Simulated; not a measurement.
The system is CaP2Ru2.

```
Ru Ca P
1.0
    -2.02330    2.02330    4.96367
     2.02330   -2.02330    4.96367
     2.02330    2.02330   -4.96367
Ru Ca P
2 1 2
Direct
  0.25000 0.75000 0.50000
  0.75000 0.25000 0.50000
  0.00000 0.00000 0.00000
  0.36429 0.36429 0.00000
  0.63571 0.63571 0.00000
```

The cell is a database's computed one.

- Program: an electronic-structure code
- Task: single point
- Functional: PBEsol
- Potentials or basis: built-in PAW
- Cutoff: 420 eV (not typed: the program's choice for these potentials)
- k mesh: 9 × 9 × 9
- Occupations: fermi-dirac, width 0.05 eV
- Spin: no spin polarisation

On this cell: pressure -2.8 GPa; largest force 0.161 eV/Å; band gap on the k mesh none (metal or under the smearing width).

The same run follows on a disturbed copy (atoms moved at random, drawn with an rms of 0.05 Å):

```xyz
5
Lattice="-2.0233 2.0233 4.9637 2.0233 -2.0233 4.9637 2.0233 2.0233 -4.9637" Properties=species:S:1:pos:R:3 pbc="T T T"
Ru    2.0395    0.0402    2.5240
Ru    0.0071    2.0635    2.4992
Ca    0.0175    0.0215    0.0442
P     0.0022    0.0107    3.6325
P    -0.0027   -0.0241    6.3473
```

**Question.** What does the disturbed cell give?

**Answer.** The energy (extrapolated to zero smearing) moves by +6.8 meV/atom; pressure -2.0 GPa; largest force 0.754 eV/Å; band gap on the k mesh none (metal or under the smearing width).

Forces in eV/Å, atoms in the order of the input:
```
Ru  -0.224 -0.563 -0.056
Ru  -0.010 -0.319  0.087
Ca  -0.039 -0.031 -0.084
P    0.142  0.245  0.378
P    0.130  0.667 -0.326
```

Stress tensor (GPa, compression positive):
```
-1.93 -0.02  0.06
-0.02 -2.13 -0.71
 0.06 -0.71 -2.02
```

Caveats: the PAW data sets come from PBE, with cores solved anew for the run's functional, which leaves a small shift of forces and pressure.

Of two timed runs behind this (PBEsol single point; inputs of 5 atoms), the shorter needed 6.5 s of wall time and the longer 48 s, on one thread of Intel Xeon at 2.3 GHz. Launch command: `dft run input.yaml --threads 1 --pin off --max-ram 3584MiB --backend cpu --events-out ev --progress --plain --runs-dir out`. The hosts were shared, so the times are rough. The program was a development build.
